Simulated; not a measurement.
## CaS (Oldhamite) under changes of volume

One of the cells (22.979 Å³/atom); the others are scaled copies at fixed shape and fractional positions:

```
CELL_PARAMETERS angstrom
0.00000 2.84300 2.84300
2.84300 0.00000 2.84300
2.84300 2.84300 0.00000
ATOMIC_POSITIONS crystal
Ca 0.00000 0.00000 0.00000
S 0.50000 0.50000 0.50000
```

| Item | Value |
| --- | --- |
| Program | unnamed code |
| Functional | PBEsol |
| Potentials or basis | built-in PAW |
| Cutoff | 420 eV (not typed: the program's choice for these potentials) |
| k mesh | 8 × 8 × 8 |
| Occupations | fermi-dirac, width 0.05 eV |
| Spin | no spin polarisation |

```csv
volume (Å³/atom),energy over the lowest point (meV/atom),pressure (GPa),gap on the mesh (eV)
21.600,4.78,2.2,2.07
22.060,0.45,0.8,2.12
22.519,0.00,-0.5,2.18
22.979,3.05,-1.6,2.23
23.439,?,?,?
23.898,18.27,-3.6,2.32
24.358,29.83,-4.4,2.35
```

Problem. What does the run at 23.439 Å³/atom give?

Solution. Energy over the lowest point 9.24 meV/atom; pressure -2.7 GPa; gap on the mesh 2.27 eV.

Worked out: A Birch-Murnaghan fit of order 3 (a polynomial in V^(-2/3)) to the other rows has its minimum at 22.34 Å³/atom with B0 = V·E''(V) = 62 GPa and B' = 4.2. It gives 9.26 meV/atom at 23.439 Å³/atom, against the run's 9.24, and -dE/dV = -2.7 GPa, against -2.7. A parabola through the other rows of the gap, of slope 2.2 eV per unit of ln V there, gives 2.27 eV, against the run's 2.27.

Energies are extrapolated to zero smearing.

Caveats: the PAW data sets come from PBE, with cores solved anew for the run's functional, which leaves a small shift of forces and pressure.

A mesh can miss the band edges.

Time and hardware: 7 timed runs behind this (PBEsol single point; inputs of 2 atoms) took 0.63 to 0.81 s of wall time each (median 0.7 s), on 2 threads of Arm Neoverse V2. Launch command: `dft run input.yaml --threads 2 --pin off --max-ram 5632MiB --backend cpu --events-out ev --progress --plain --runs-dir out`. The hosts were shared with other jobs. The program was a development build.
